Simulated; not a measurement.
The system is HfS2.

```
CELL_PARAMETERS angstrom
3.63966 0.00000 0.00000
-1.81983 3.15204 0.00000
0.00000 0.00000 6.05556
ATOMIC_POSITIONS crystal
Hf 0.00000 0.00000 0.00000
S 0.33333 0.66667 0.23605
S 0.66667 0.33333 0.76395
```

The cell is a database's computed one.

Base run:

```yaml
Program: an electronic-structure code
Functional: LDA
Potentials_or_basis: all-electron LAPW, scalar-relativistic
Cutoff: 234 eV (chosen from the basis error)
Basis_error_allowed: 0.002 eV/atom
k_mesh: 8 × 8 × 5
Occupations: fermi-dirac, width 0.05 eV
Spin: no spin polarisation
```

Its results: band gap on the k mesh 1.04 eV, indirect (least direct gap 1.76 eV); pressure -3.9 GPa; largest force 0.206 eV/Å.

The run is repeated on the same cell with these changes: functional from LDA to PBEsol. What comes out?

Band gap on the k mesh 1.11 eV, indirect (least direct gap 1.84 eV); pressure -1.4 GPa; largest force 0.011 eV/Å.

PBEsol binds less tightly than LDA, so the same cell stands under more pressure.

Caveats: spin-orbit coupling is left out, which moves the levels of the heavy elements; this functional lacks dispersion, which binds the layers, so the pressure and a relaxed spacing across them are unreliable (some runs).

Wall-clock times with 3 atoms in the input: LDA band structure, 17 s; PBEsol band structure, 19 s. They ran on 2 threads of Intel Xeon Platinum 8375C (Ice Lake). This isn't a like-for-like benchmark. The hosts were shared with other jobs. The program was a development build.
